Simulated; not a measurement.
# NbTe2: equation of state with LDA

The system is NbTe2.

```
Te Nb
1.0
     3.72046    0.00000    0.00000
    -1.86023    3.22202    0.00000
     0.00000    0.00000    7.14827
Te Nb
2 1
Direct
  0.33333 0.66667 0.25437
  0.66667 0.33333 0.74563
  0.00000 0.00000 0.00000
```

Measurements of this composition are mostly on another form, of space group No. 12.

* Program: an electronic-structure code
* Task: equation of state
* Functional: LDA
* Potentials or basis: all-electron LAPW, scalar-relativistic
* Basis error allowed: 0.002 eV/atom
* k mesh: 8 × 8 × 4
* Occupations: fermi-dirac, width 0.05 eV
* Spin: no spin polarisation

| Quantity | Value |
| --- | --- |
| Equilibrium volume | 26.72 Å³/atom (rough: see the caveat) |
| Bulk modulus at fixed shape and positions | 89 GPa (rough) |

Energy against volume, from the lowest point:
```
volume (Å³/atom)  energy (meV/atom)
          26.849               0.00
          27.421               4.64
          27.992              15.16
          28.563              30.93
          29.134              51.37
          29.706              75.97
          30.277             104.27
```

All runs of the series together: 110 s on 2 threads of Intel(R) Xeon(R) Processor @ 2.70GHz, with other jobs on the host.

Caveat: the minimum lies near or beyond the end of the volumes run; the cell was scaled at fixed shape and fractional positions, which overstates the stiffness of a crystal with free parameters, most of all of layers and chains. Spin-orbit coupling is left out, which matters for the levels of Te.
